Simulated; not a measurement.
The system is HfO2.

```
Hf O
1.0
     0.00000    2.55750    2.55750
     2.55750    0.00000    2.55750
     2.55750    2.55750    0.00000
Hf O
1 2
Direct
  0.00000 0.00000 0.00000
  0.75000 0.75000 0.75000
  0.25000 0.25000 0.25000
```

Measurements of this composition are mostly on another form, of space group No. 14.

Program: an electronic-structure code. Alike in all runs: task band structure; potentials or basis all-electron LAPW, scalar-relativistic; no spin polarisation; cell as given; k mesh 9 × 9 × 9; cutoff (eV) 343; smearing fermi-dirac 0.05 eV; basis error allowed 0.002 eV/atom.

Order these runs on this cell by their pressure, lowest first.
A. level LDA
B. level r2SCAN
C. level PBEsol

A (-16.5 GPa), C (-10.2 GPa), B (-8.5 GPa).

Timing: 3 timed runs behind this (inputs of 3 atoms) took 13 to 15 s of wall time each, on 2 threads of Arm Neoverse V1. The hosts were shared, and the program was a development build.
